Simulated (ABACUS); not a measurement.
Crystal: Pd.

```
Pd
1.0
     0.00000    1.94650    1.94650
     1.94650    0.00000    1.94650
     1.94650    1.94650    0.00000
Pd
1
Direct
  0.00000 0.00000 0.00000
```

Program: ABACUS 3.10.1. Alike in all runs: task single point; no spin polarisation; cell as given; smearing fermi-dirac 0.05 eV.

Order these runs on this cell by their pressure, lowest first.
A. level SCAN; potentials or basis SG15 ONCV 1.2 PBE, DZP LCAO (the cutoffs set its grid); k mesh 9 × 9 × 9; cutoff (eV) 1361; SCF threshold on the density 1e-07; eigensolver genelpa; orbital files Pd Pd_confined-atom_7au_2s2p2d1f.orb
B. level TASK; potentials or basis SG15 ONCV 1.2 PBE, plane waves; k mesh 8 × 8 × 8; cutoff (eV) 1293; SCF threshold on the density 1e-08; eigensolver dav
C. level BLYP; potentials or basis unnamed-code NC PBE, plane waves; k mesh 10 × 10 × 10; cutoff (eV) 1116; SCF threshold on the density 1e-08; eigensolver dav
D. level revTPSS; potentials or basis SG15 ONCV 1.2 PBE, plane waves; k mesh 8 × 8 × 8; cutoff (eV) 1293; SCF threshold on the density 1e-08; eigensolver dav

A (-10.6 GPa), D (-2.5 GPa), C (18.2 GPa), B (505.1 GPa).

Caveats: the potentials were made for another functional, which shifts forces and pressure; the pressure on the cell as given is tens of GPa (some runs); so large a pressure means that the cell lies far from this level's equilibrium, or that cutoff or potentials fall short (some runs); the atomic orbitals were generated for these runs and aren't a published set (some runs); the basis of atomic orbitals isn't converged, which shifts pressures, moduli and gaps (some runs).

Wall time of the runs: BLYP band structure, 9.1 s; SCAN band structure, 21 s; TASK band structure, 26 s; revTPSS band structure, 27 s. They ran on 4 MPI ranks of Intel Xeon Platinum 8259CL (Skylake/Cascade Lake) or Intel Xeon Platinum 8488C (Sapphire Rapids). Each time covers all that its run computed. The hosts were shared with other jobs.
